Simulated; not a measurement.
# Te2Pt (Moncheite) (P-3m1): settings compared, part 2 of 2

Earlier steps stand in the parts before.

**5. Single point, PBEsol, 24.14 Å³/atom**

Contents of input.yaml:

```yaml
crystal:
  lattice:
    - [4.01, 0.0, 0.0]
    - [-2.005, 3.4727618692, 0.0]
    - [0.0, 0.0, 5.201]
  atoms:
    - { symbol: Pt, position: [0.0, 0.0, 0.0] }
    - { symbol: Te, position: [0.6666666667, 0.3333333333, 0.75] }
    - { symbol: Te, position: [0.3333333333, 0.6666666667, 0.25] }
kpoints:
  mp_grid: { grid: [8, 8, 5] }
scf:
  occupations: { method: fermi_dirac, width: 0.05 }
hamiltonian:
  xc: pbesol
  pseudopotentials: { kind: all_electron, lapw: { basis_error: 0.001 } }
output:
  forces: true
  stress: true
  eigenvalues: true
```

Launch:

```
> dft run input.yaml --threads 2 --pin off --max-ram 8192MiB --backend cpu --events-out ev --progress --plain --runs-dir out
```

Run time: 36 s. Hardware: 2 threads of Intel Xeon at 2.50GHz (Skylake/Cascade Lake), shared host; peak memory 0.58 GiB.

The run converged. Its results:

| Quantity | Value |
| --- | --- |
| Free energy | -870431.2222 eV |
| Pressure | 4.1 GPa |
| Largest force | 0.739 eV/Å |
| Band gap on the k mesh | none (metal or under the smearing width) |

**6. Single point, PBEsol, 24.63 Å³/atom (volume scaled by 1.02)**

Edit input.yaml of step 5 so:

```diff
@@ -2,5 +2,5 @@
   lattice:
-    - [4.01, 0.0, 0.0]
-    - [-2.005, 3.4727618692, 0.0]
-    - [0.0, 0.0, 5.201]
+    - [4.0365570653, 0.0, 0.0]
+    - [-2.0182785327, 3.4957609624, 0.0]
+    - [0.0, 0.0, 5.2354447124]
   atoms:
```

Potentials or basis: all-electron LAPW, scalar-relativistic.

Launch:

```
> dft run input.yaml --threads 2 --pin off --max-ram 8192MiB --backend cpu --events-out ev --progress --plain --runs-dir out
```

It took 37 s on 2 threads of Intel Xeon at 2.50GHz (Skylake/Cascade Lake), shared host; peak memory 0.58 GiB.

Results (log left out):

* Free energy: -870431.2480 eV
* Pressure: 1.7 GPa
* Largest force: 0.505 eV/Å
* Band gap on the k mesh: none (metal or under the smearing width)

**7. Single point, PBEsol, 25.11 Å³/atom (volume scaled by 1.04)**

Edit input.yaml of step 6 so:

```diff
@@ -2,5 +2,5 @@
   lattice:
-    - [4.0365570653, 0.0, 0.0]
-    - [-2.0182785327, 3.4957609624, 0.0]
-    - [0.0, 0.0, 5.2354447124]
+    - [4.0627692093, 0.0, 0.0]
+    - [-2.0313846047, 3.518461345, 0.0]
+    - [0.0, 0.0, 5.2694420593]
   atoms:
```

Launch:

```
> dft run input.yaml --threads 2 --pin off --max-ram 8192MiB --backend cpu --events-out ev --progress --plain --runs-dir out
```

Wall time 36 s (2 threads of Intel Xeon at 2.50GHz (Skylake/Cascade Lake), shared host); peak memory 0.58 GiB.

It converged, with:

* Free energy: -870431.2536 eV
* Pressure: -0.4 GPa
* Largest force: 0.291 eV/Å
* Band gap on the k mesh: none (metal or under the smearing width)

**8. Single point, PBEsol, 25.59 Å³/atom (volume scaled by 1.06)**

Edit input.yaml of step 7 so:

```diff
@@ -2,5 +2,5 @@
   lattice:
-    - [4.0627692093, 0.0, 0.0]
-    - [-2.0313846047, 3.518461345, 0.0]
-    - [0.0, 0.0, 5.2694420593]
+    - [4.0886474179, 0.0, 0.0]
+    - [-2.044323709, 3.5408725311, 0.0]
+    - [0.0, 0.0, 5.3030062894]
   atoms:
```

Launch:

```
> dft run input.yaml --threads 2 --pin off --max-ram 8192MiB --backend cpu --events-out ev --progress --plain --runs-dir out
```

Wall time 37 s (2 threads of Intel Xeon at 2.50GHz (Skylake/Cascade Lake), shared host); peak memory 0.59 GiB.

It converged, with:

```
Free energy            : -870431.2410 eV
Pressure               : -2.3 GPa
Largest force          : 0.095 eV/Å
Band gap on the k mesh : none (metal or under the smearing width)
```

**9. Single point, LDA, 22.69 Å³/atom (volume scaled by 0.94)**

Contents of input.yaml:

```yaml
crystal:
  lattice:
    - [3.9281402959, 0.0, 0.0]
    - [-1.964070148, 3.4018692859, 0.0]
    - [0.0, 0.0, 5.0948273514]
  atoms:
    - { symbol: Pt, position: [0.0, 0.0, 0.0] }
    - { symbol: Te, position: [0.6666666667, 0.3333333333, 0.75] }
    - { symbol: Te, position: [0.3333333333, 0.6666666667, 0.25] }
kpoints:
  mp_grid: { grid: [8, 8, 5] }
scf:
  occupations: { method: fermi_dirac, width: 0.05 }
hamiltonian:
  xc: lda
  pseudopotentials: { kind: all_electron, lapw: { basis_error: 0.002 } }
output:
  forces: true
  stress: true
  eigenvalues: true
```

Potentials or basis: all-electron LAPW, scalar-relativistic.

Launch:

```
> dft run input.yaml --threads 2 --pin off --max-ram 8192MiB --backend cpu --events-out ev --progress --plain --runs-dir out
```

Wall time 32 s (2 threads of Intel Xeon at 2.50GHz (Skylake/Cascade Lake), shared host); peak memory 0.54 GiB.

It converged, with:

```yaml
Free_energy: -870144.0890 eV
Pressure: 10.7 GPa
Largest_force: 1.412 eV/Å
Band_gap_on_the_k_mesh: none (metal or under the smearing width)
```

Caveat: forces of over 1 eV/Å show positions far from the minimum, so gaps and moduli don't describe the material at rest.

**10. Single point, LDA, 23.18 Å³/atom (volume scaled by 0.96)**

Edit input.yaml of step 9 so:

```diff
@@ -2,5 +2,5 @@
   lattice:
-    - [3.9281402959, 0.0, 0.0]
-    - [-1.964070148, 3.4018692859, 0.0]
-    - [0.0, 0.0, 5.0948273514]
+    - [3.9558041672, 0.0, 0.0]
+    - [-1.9779020836, 3.4258269012, 0.0]
+    - [0.0, 0.0, 5.1307075994]
   atoms:
```

Launch:

```
> dft run input.yaml --threads 2 --pin off --max-ram 8192MiB --backend cpu --events-out ev --progress --plain --runs-dir out
```

Wall time 29 s (2 threads of Intel Xeon at 2.50GHz (Skylake/Cascade Lake), shared host); peak memory 0.54 GiB.

It converged, with:

```
Free energy            : -870144.1708 eV
Pressure               : 7.5 GPa
Largest force          : 1.115 eV/Å
Band gap on the k mesh : none (metal or under the smearing width)
```

Caveat: forces of over 1 eV/Å show positions far from the minimum, so gaps and moduli don't describe the material at rest.

**11. Single point, LDA, 23.66 Å³/atom (volume scaled by 0.98)**

Edit input.yaml of step 10 so:

```diff
@@ -2,5 +2,5 @@
   lattice:
-    - [3.9558041672, 0.0, 0.0]
-    - [-1.9779020836, 3.4258269012, 0.0]
-    - [0.0, 0.0, 5.1307075994]
+    - [3.9830864374, 0.0, 0.0]
+    - [-1.9915432187, 3.4494540403, 0.0]
+    - [0.0, 0.0, 5.166092908]
   atoms:
```

Launch:

```
> dft run input.yaml --threads 2 --pin off --max-ram 8192MiB --backend cpu --events-out ev --progress --plain --runs-dir out
```

Run time: 32 s. Hardware: 2 threads of Intel Xeon at 2.50GHz (Skylake/Cascade Lake), shared host; peak memory 0.53 GiB.

It converged, with:

* Free energy: -870144.2248 eV
* Pressure: 4.6 GPa
* Largest force: 0.843 eV/Å
* Band gap on the k mesh: none (metal or under the smearing width)

**12. Single point, LDA, 24.14 Å³/atom**

Edit input.yaml of step 11 so:

```diff
@@ -2,5 +2,5 @@
   lattice:
-    - [3.9830864374, 0.0, 0.0]
-    - [-1.9915432187, 3.4494540403, 0.0]
-    - [0.0, 0.0, 5.166092908]
+    - [4.01, 0.0, 0.0]
+    - [-2.005, 3.4727618692, 0.0]
+    - [0.0, 0.0, 5.201]
   atoms:
```

Potentials or basis: all-electron LAPW, scalar-relativistic.

Launch:

```
> dft run input.yaml --threads 2 --pin off --max-ram 8192MiB --backend cpu --events-out ev --progress --plain --runs-dir out
```

It took 31 s on 2 threads of Intel Xeon at 2.50GHz (Skylake/Cascade Lake), shared host; peak memory 0.53 GiB.

The run converged. Its results:

```yaml
Free_energy: -870144.2541 eV
Pressure: 2.0 GPa
Largest_force: 0.593 eV/Å
Band_gap_on_the_k_mesh: none (metal or under the smearing width)
```

**13. Single point, LDA, 24.63 Å³/atom (volume scaled by 1.02)**

Edit input.yaml of step 12 so:

```diff
@@ -2,5 +2,5 @@
   lattice:
-    - [4.01, 0.0, 0.0]
-    - [-2.005, 3.4727618692, 0.0]
-    - [0.0, 0.0, 5.201]
+    - [4.0365570653, 0.0, 0.0]
+    - [-2.0182785327, 3.4957609624, 0.0]
+    - [0.0, 0.0, 5.2354447124]
   atoms:
```

Launch:

```
> dft run input.yaml --threads 2 --pin off --max-ram 8192MiB --backend cpu --events-out ev --progress --plain --runs-dir out
```

Run time: 31 s. Hardware: 2 threads of Intel Xeon at 2.50GHz (Skylake/Cascade Lake), shared host; peak memory 0.53 GiB.

Results (log left out):

* Free energy: -870144.2613 eV
* Pressure: -0.3 GPa
* Largest force: 0.365 eV/Å
* Band gap on the k mesh: none (metal or under the smearing width)

**14. Single point, LDA, 25.11 Å³/atom (volume scaled by 1.04)**

Edit input.yaml of step 13 so:

```diff
@@ -2,5 +2,5 @@
   lattice:
-    - [4.0365570653, 0.0, 0.0]
-    - [-2.0182785327, 3.4957609624, 0.0]
-    - [0.0, 0.0, 5.2354447124]
+    - [4.0627692093, 0.0, 0.0]
+    - [-2.0313846047, 3.518461345, 0.0]
+    - [0.0, 0.0, 5.2694420593]
   atoms:
```

Launch:

```
> dft run input.yaml --threads 2 --pin off --max-ram 8192MiB --backend cpu --events-out ev --progress --plain --runs-dir out
```

It took 26 s on 2 threads of Intel Xeon at 2.50GHz (Skylake/Cascade Lake), shared host; peak memory 0.53 GiB.

It converged, with:

```
Free energy            : -870144.2489 eV
Pressure               : -2.4 GPa
Largest force          : 0.156 eV/Å
Band gap on the k mesh : none (metal or under the smearing width)
```

**15. Single point, LDA, 25.59 Å³/atom (volume scaled by 1.06)**

Edit input.yaml of step 14 so:

```diff
@@ -2,5 +2,5 @@
   lattice:
-    - [4.0627692093, 0.0, 0.0]
-    - [-2.0313846047, 3.518461345, 0.0]
-    - [0.0, 0.0, 5.2694420593]
+    - [4.0886474179, 0.0, 0.0]
+    - [-2.044323709, 3.5408725311, 0.0]
+    - [0.0, 0.0, 5.3030062894]
   atoms:
```

Potentials or basis: all-electron LAPW, scalar-relativistic.

Launch:

```
> dft run input.yaml --threads 2 --pin off --max-ram 8192MiB --backend cpu --events-out ev --progress --plain --runs-dir out
```

It took 27 s on 2 threads of Intel Xeon at 2.50GHz (Skylake/Cascade Lake), shared host; peak memory 0.52 GiB.

It converged, with:

```yaml
Free_energy: -870144.2191 eV
Pressure: -4.2 GPa
Largest_force: 0.035 eV/Å
Band_gap_on_the_k_mesh: none (metal or under the smearing width)
```

**16. Equation of state, LDA**

Potentials or basis: all-electron LAPW, scalar-relativistic.

No new run: the results of the series are fitted here.

Results:

```
Equilibrium volume                        : 24.55 Å³/atom
Bulk modulus at fixed shape and positions : 112 GPa
Pressure derivative of the bulk modulus   : 4.9
```

Energy against volume, from the lowest point:
```tsv
volume (Å³/atom)	energy (meV/atom)
22.694	57.43
23.177	30.17
23.660	12.17
24.143	2.41
24.626	0.00
25.108	4.13
25.591	14.06
```

Caveat: the cell was scaled at fixed shape and fractional positions, which overstates the stiffness of a crystal with free parameters, most of all of layers and chains. Spin-orbit coupling is left out, which matters for the levels of Pt, Te.

**17. For comparison**

An earlier run on the cell as given: functional PBEsol; potentials or basis all-electron LAPW, scalar-relativistic; cutoff 293 eV (chosen from the basis error); basis error allowed 0.001 eV/atom; k mesh 8 × 8 × 5; occupations fermi-dirac, width 0.05 eV; no spin polarisation.

- Pressure: 4.1 GPa
- Largest force: 0.739 eV/Å
- Band gap on the k mesh: none (metal or under the smearing width)
